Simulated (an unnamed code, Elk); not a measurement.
**Spin–orbit splittings in Sc**

```
Sc
1.0
     0.00000    2.27050    2.27050
     2.27050    0.00000    2.27050
     2.27050    2.27050    0.00000
Sc
1
Direct
  0.00000 0.00000 0.00000
```

The cell is COD entry 9008483, as deposited and not checked against the literature; nothing was relaxed.

Spin polarisation is left out, and whether a magnetic state lies lower isn't shown here.

All numbers are computed: DFT, PBE, all-electron APW+lo, Dirac cores, scalar-relativistic bands (Elk 11.2.3 with local patches); DFT, PBE, all-electron APW+lo, Dirac cores, scalar-relativistic bands with second-variational spin-orbit coupling (Elk 11.2.3 with local patches).

The runs use a Γ-centred 11×11×11 k mesh, Fermi–Dirac smearing of 0.0816 eV, R·Kmax = 8 on the mean sphere radius, lmax = 10, no spin polarisation; the unnamed code's LAPW agrees with Elk's plain run of this crystal in finding no gap (where the two part, Elk's levels and gaps are left out).

Levels between -6 and 4 eV, each run counted from its own valence-band top where it has a gap, else its Fermi level. Scalar levels are listed once for both spins; with the coupling every spinor state is counted. Levels near the edges of the range can cross them.

At Γ (0.000, 0.000, 0.000) the scalar-relativistic levels are -5.29, 1.65 (×3), 3.13 (×2). What are they with spin–orbit coupling?

-5.29 (×2), 1.65 (×4), 1.67 (×2), 3.13 (×4).

At L (0.500, 0.500, 0.500) the scalar-relativistic levels are -1.82, 0.32, 1.54 (×2). What are they with spin–orbit coupling?

-1.82 (×2), 0.32 (×2), 1.53 (×2), 1.55 (×2).

At U (0.625, 0.250, 0.625) the scalar-relativistic levels are -0.88, -0.44, 0.94, 3.13, 3.96. What are they with spin–orbit coupling?

-0.88 (×2), -0.44 (×2), 0.94 (×2), 3.13 (×2), 3.96 (×2).

Wall time of the runs: unnamed code, 7.6 s on one thread (processor not recorded). Each time covers all that its run computed. Some hosts were shared, so the times are rough. The unnamed code was a development build.
